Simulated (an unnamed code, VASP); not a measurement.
TiSe2: VASP beside the unnamed code

INCAR

```
SYSTEM = TiSe2
ALGO = Normal
EDIFF = 1E-7
ENCUT = 520
GGA = PS
ISIF = 2
ISMEAR = -1
LASPH = .TRUE.
LCHARG = .FALSE.
LREAL = .FALSE.
LWAVE = .FALSE.
NBANDS = 19
NELM = 80
PREC = Accurate
SIGMA = 0.05
```

KPOINTS

```
k-points
0
G
  9 9 5
  0 0 0
```

POSCAR

```
TiSe2
1.0
    3.4882103579      0.0000000000      0.0000000000
   -1.7441051790      3.0208787837      0.0000000000
    0.0000000000      0.0000000000      5.9228549177
Se Ti
2 1
Direct
    0.6666666667      0.3333333333      0.7448000000
    0.3333333333      0.6666666667      0.2552000000
    0.0000000000      0.0000000000      0.0000000000
```

input.yaml

```yaml
crystal:
  lattice:
    - [3.4882103579, 0.0, 0.0]
    - [-1.744105179, 3.0208787837, 0.0]
    - [0.0, 0.0, 5.9228549177]
  atoms:
    - { symbol: Se, position: [0.6666666667, 0.3333333333, 0.7448] }
    - { symbol: Se, position: [0.3333333333, 0.6666666667, 0.2552] }
    - { symbol: Ti, position: [0.0, 0.0, 0.0] }
hamiltonian:
  xc: pbesol
  pseudopotentials: { kind: paw }
kpoints:
  mp_grid: { grid: [9, 9, 5] }
scf:
  occupations: { method: fermi_dirac, width: 0.05 }
output:
  forces: true
  stress: true
  eigenvalues: true
  write_density: true
  write_potential: true
  elf: true
  volumetric_format: npy
```

Change from the starting cell: volume scaled by 0.96.

Alike in both runs: task single point; functional PBEsol; k mesh 9 × 9 × 5; occupations fermi-dirac, width 0.05 eV; no spin polarisation.

```csv
,VASP,unnamed code
version,VASP 6.6.1,unnamed code
potentials or method,"VASP PAW PBE potentials, release 64 (Se, Ti_sv)",unnamed-code PAW
plane-wave cutoff (eV),520,420
valence electrons in the cell,24,44
```

|  | VASP | unnamed code | unnamed code less VASP |
| --- | --- | --- | --- |
| gap on the k mesh at the Fermi level (eV) | none | none | - |
| pressure (GPa) | 1.3 | 1.2 | -0.17 |
| largest component of the traceless stress (GPa) | 1.03 | 1.01 | -0.016 |
| rms of the force components (eV/Å) | 0.166 | 0.154 | -0.0120 |

Atom by atom the forces differ by 0.012 eV/Å (rms over components). A gap of «none» marks a metal or a gap that the smearing closes. With one functional, cell and mesh, what is left measures potentials, basis and numerics. The two sets of potentials don't hold the same shells in valence.

Caveats: this functional lacks dispersion, which binds the layers, so the pressure and a relaxed spacing across them are unreliable; the PAW data sets were made with another functional, which shifts forces and pressure a little (VASP); the PAW data sets come from PBE, with cores solved anew for the run's functional, which leaves a small shift of forces and pressure (unnamed code).

Run times:

|  | VASP | unnamed code |
| --- | --- | --- |
| wall time | not given | 3.2 s |
| run on | 1 core | 2 threads |
| processor | AMD EPYC 7R43 (Zen 3) | Arm Neoverse V1 |
| launch command | `mpirun -np 1 vasp_std > vasp.out` | `dft run input.yaml --threads 2 --pin off --max-ram 5120MiB --backend cpu --events-out ev --progress --plain --runs-dir out` |

Each run was timed once on a shared host, so it is rough. A run may also have computed things that aren't shown. The unnamed code was a development build. These times show the scale of the cost.
